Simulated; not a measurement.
An input and the part of its output that reports the observables at the nuclei.

The start is a structure deposited in the COD.

```yaml
crystal:
  lattice:
    - [6.43, 0.0, 0.0]
    - [0.0, 7.887, 0.0]
    - [-1.8787845008, 0.0, 6.5477868627]
  atoms:
    - { symbol: P, position: [0.7413, 0.25, 0.4892] }
    - { symbol: P, position: [0.2587, 0.75, 0.5108] }
    - { symbol: P, position: [0.3524, 0.25, 0.6415] }
    - { symbol: P, position: [0.6476, 0.75, 0.3585] }
    - { symbol: P, position: [0.7435, 0.4372, 0.8645] }
    - { symbol: P, position: [0.2565, 0.9372, 0.1355] }
    - { symbol: P, position: [0.2565, 0.5628, 0.1355] }
    - { symbol: P, position: [0.7435, 0.0628, 0.8645] }
    - { symbol: O, position: [0.8116, 0.25, 0.9708] }
    - { symbol: O, position: [0.1884, 0.75, 0.0292] }
    - { symbol: O, position: [0.4788, 0.4103, 0.7803] }
    - { symbol: O, position: [0.5212, 0.9103, 0.2197] }
    - { symbol: O, position: [0.5212, 0.5897, 0.2197] }
    - { symbol: O, position: [0.4788, 0.0897, 0.7803] }
    - { symbol: O, position: [0.8077, 0.4105, 0.6499] }
    - { symbol: O, position: [0.1923, 0.9105, 0.3501] }
    - { symbol: O, position: [0.1923, 0.5895, 0.3501] }
    - { symbol: O, position: [0.8077, 0.0895, 0.6499] }
    - { symbol: O, position: [0.4775, 0.25, 0.4597] }
    - { symbol: O, position: [0.5225, 0.75, 0.5403] }
kpoints:
  mp_grid: { grid: [4, 3, 4] }
scf:
  occupations: { method: fermi_dirac, width: 0.01 }
hamiltonian:
  xc: pbe
  pseudopotentials: { kind: paw }
output:
  forces: true
  stress: true
  populations: true
  efg: { quadrupole_moments_barn: { O: -0.02558 }, contact_densities: true }
relax:
  f_tol: 0.02
  max_steps: 60
```

```sh
dft run input.yaml --threads 4 --pin off --max-ram 8192MiB --backend cpu --events-out ev --progress --plain --runs-dir out
```

The run relaxes the ions first, and the block belongs to the relaxed positions.

Of the output, the block on the nuclei alone is shown; the set-up, the SCF iterations, energies, forces and stress are cut. One atom of each set with nearly equal values is shown.

```
--- PAW observables at the nuclei: V_zz in 10²¹ V/m², potentials from the cell's mean, atoms counted from 1 ---
  atom   1  P  V_zz =   -16.055891   η = 0.0132   by run symmetry: allowed
            electrostatic potential = -1487.201781 V   contact ρ = 16030.468252 e/Å³
  atom   3  P  V_zz =   -15.935953   η = 0.0050   by run symmetry: allowed
            electrostatic potential = -1487.193353 V   contact ρ = 16029.542037 e/Å³
  atom   5  P  V_zz =   -15.848594   η = 0.0082   by run symmetry: allowed
            electrostatic potential = -1487.149659 V   contact ρ = 16029.511750 e/Å³
  atom   9  O  V_zz =   +11.736258   η = 0.4861   by run symmetry: allowed   C_q = -7.2591 MHz
            electrostatic potential = -617.116201 V   contact ρ = 2157.274959 e/Å³
  atom  11  O  V_zz =   +11.538184   η = 0.5250   by run symmetry: allowed   C_q = -7.1366 MHz
            electrostatic potential = -617.094895 V   contact ρ = 2157.404292 e/Å³
  atom  15  O  V_zz =   +11.531664   η = 0.5065   by run symmetry: allowed   C_q = -7.1326 MHz
            electrostatic potential = -617.092386 V   contact ρ = 2157.348729 e/Å³
  atom  19  O  V_zz =   +11.596372   η = 0.5259   by run symmetry: allowed   C_q = -7.1726 MHz
            electrostatic potential = -617.117964 V   contact ρ = 2157.320604 e/Å³
```

The relaxation (7 steps) took 97 s of wall time (6.3 min of CPU time) and 1.1 GiB at its peak, on 4 threads of Arm Neoverse N1 (aarch64; 36 cores open to the job, memory cap 8.0 GiB, no GPU), a shared host with a load of 0.9 a core.
